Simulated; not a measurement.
## Structure relaxation of BaP2Rh2

Computed with DFT PBEsol, scalar-relativistic, plane waves, PAW. Cutoff 420 eV, Γ-centred k mesh, Gaussian smearing, no spin polarisation in the final step.

The start is a database structure of BaP2Rh2, space group I4/mmm (No. 139).

```xyz
5
Lattice="-1.9750 1.9750 6.3954 1.9750 -1.9750 6.3954 1.9750 1.9750 -6.3954" Properties=species:S:1:pos:R:3 pbc="T T T"
Ba    0.0000    0.0000    0.0000
P     0.0000    0.0000    8.3260
P     0.0000    0.0000    4.4649
Rh    0.0000    1.9750    3.1977
Rh    1.9750    0.0000    3.1977
```

Steps on the 14×14×14 mesh (5 atoms). 4 of 5 steps are shown, and the free energy counts from the last. Trial steps that were taken back and renewals of the plane-wave basis can be among the rows.

```csv
step,ΔF (meV/atom),V (Å³/atom),P (GPa),largest force component (eV/Å)
1,9.1,19.96,-3.35,0.074
2,2.3,18.80,1.35,0.215
3,-0.2,19.19,-0.19,0.009
5,0.0,19.16,-0.02,0.003
```

A final relaxation ran on a 14×14×14 mesh. The relaxed crystal, I4/mmm (No. 139):

```cif
data_structure
_symmetry_space_group_name_H-M 'I4/mmm'
_symmetry_Int_Tables_number 139
_cell_length_a 3.9058
_cell_length_b 3.9058
_cell_length_c 12.5612
_cell_angle_alpha 90.000
_cell_angle_beta 90.000
_cell_angle_gamma 90.000
_cell_volume 191.63
loop_
_atom_site_label
_atom_site_type_symbol
_atom_site_symmetry_multiplicity
_atom_site_Wyckoff_symbol
_atom_site_fract_x
_atom_site_fract_y
_atom_site_fract_z
_atom_site_occupancy
Ba1 Ba 2 a 0.00000 0.00000 0.00000 1
P1 P 4 e 0.50000 0.50000 0.14792 1
Rh1 Rh 4 d 0.00000 0.50000 0.25000 1
```

```yaml
Volume_per_atom: 19.16 Å³
Density: 7.02 g/cm³
Energy_over_the_elements: -1.04 eV/atom
Gap_on_the_14×14×14_mesh: 0 eV (a metal)
```

The zero of energy is the elements' standard structures at the same level; no fitted shifts are applied.

The final run used a 14×14×14 mesh on its 5-atom cell and 0.10 eV smearing. For metals, differences of a few meV/atom aren't resolved.

A structure relaxed within its symmetry needn't be a true minimum.

Cost: 2 runs of about 1.2 core-minutes in all, on AMD EPYC 9R45 (Zen 5) (shared hosts).